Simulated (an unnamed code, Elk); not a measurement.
# Sb: computed DOS

```cif
data_structure
_symmetry_space_group_name_H-M 'P6_3/mmc'
_symmetry_Int_Tables_number 194
_cell_length_a 3.3690
_cell_length_b 3.3690
_cell_length_c 5.3300
_cell_angle_alpha 90.000
_cell_angle_beta 90.000
_cell_angle_gamma 120.000
_cell_volume 52.39
loop_
_atom_site_label
_atom_site_type_symbol
_atom_site_symmetry_multiplicity
_atom_site_Wyckoff_symbol
_atom_site_fract_x
_atom_site_fract_y
_atom_site_fract_z
_atom_site_occupancy
Sb1 Sb 2 c 0.33333 0.66667 0.25000 1
```

The runs use the primitive cell with vectors (3.369, 0.000, 0.000), (-1.685, 2.918, 0.000), (0.000, 0.000, 5.330) Å, to which the k mesh refers.

The cell is COD entry 1539203, as deposited and not checked against the literature; nothing was relaxed.

Spin–orbit coupling is left out, though it moves levels of the heavy atoms by tenths of an eV or more.

Method: DFT, PBE, all-electron APW+lo, Dirac cores, scalar-relativistic bands (Elk 11.2.3 with local patches).

Numerical set-up: a Γ-centred 11×11×6 k mesh, Fermi–Dirac smearing of 0.0544 eV, R·Kmax = 8 on the mean sphere radius, lmax = 10, no spin polarisation; the unnamed code's LAPW agrees with Elk's plain run of this crystal in finding no gap (where the two part, Elk's levels and gaps are left out).

States per eV and cell, averaged over 0.6 eV, from -12.5 to 6.4 eV, with energies (bin centres) from the Fermi level; empty bins are left out. The partial columns, the largest 3 alone, are parts inside the muffin-tin spheres by angular momentum, or the part between the spheres (interstitial), summed over atoms of an element.

| E (eV) | total | interstitial | Sb p | Sb s |
| --- | --- | --- | --- | --- |
| -12.3 | 0.32 | 0.13 | 0.01 | 0.18 |
| -11.7 | 0.43 | 0.17 | 0.02 | 0.25 |
| -11.1 | 0.53 | 0.20 | 0.03 | 0.30 |
| -10.5 | 0.64 | 0.24 | 0.04 | 0.37 |
| -10.0 | 0.81 | 0.28 | 0.04 | 0.48 |
| -9.4 | 1.00 | 0.33 | 0.05 | 0.62 |
| -8.8 | 0.99 | 0.30 | 0.04 | 0.65 |
| -8.2 | 1.19 | 0.32 | 0.04 | 0.82 |
| -7.6 | 0.81 | 0.20 | 0.02 | 0.58 |
| -7.1 | 0.01 | 0.00 | 0.00 | 0.01 |
| -5.9 | 0.02 | 0.01 | 0.01 | 0.00 |
| -5.3 | 0.34 | 0.18 | 0.14 | 0.01 |
| -4.8 | 1.09 | 0.56 | 0.46 | 0.06 |
| -4.2 | 1.44 | 0.72 | 0.60 | 0.10 |
| -3.6 | 0.89 | 0.42 | 0.37 | 0.09 |
| -3.0 | 1.16 | 0.54 | 0.49 | 0.10 |
| -2.4 | 1.09 | 0.51 | 0.47 | 0.08 |
| -1.9 | 1.11 | 0.51 | 0.49 | 0.07 |
| -1.3 | 1.09 | 0.49 | 0.49 | 0.07 |
| -0.7 | 1.21 | 0.54 | 0.56 | 0.07 |
| -0.1 | 1.28 | 0.56 | 0.61 | 0.06 |
| 0.5 | 1.41 | 0.60 | 0.70 | 0.05 |
| 1.0 | 1.42 | 0.59 | 0.72 | 0.05 |
| 1.6 | 1.28 | 0.51 | 0.67 | 0.04 |
| 2.2 | 1.54 | 0.58 | 0.85 | 0.04 |
| 2.8 | 1.69 | 0.60 | 0.99 | 0.03 |
| 3.3 | 1.24 | 0.42 | 0.76 | 0.02 |
| 3.9 | 0.74 | 0.24 | 0.46 | 0.01 |
| 4.5 | 0.57 | 0.21 | 0.31 | 0.01 |
| 5.1 | 0.57 | 0.30 | 0.17 | 0.01 |
| 5.7 | 0.70 | 0.46 | 0.08 | 0.01 |
| 6.2 | 0.87 | 0.58 | 0.08 | 0.03 |

Problem. Which of the resolved shells contributes most within 0.3 eV of the Fermi level?

Solution. Sb p, with 48 % of all states there; Sb s follows with 4 %.

Wall time with 2 atoms in the input: unnamed code, 31 s on one thread of AMD EPYC 7R13 (Zen 3). Time covers all that its run computed. The hosts were shared with other jobs. The unnamed code was a development build.
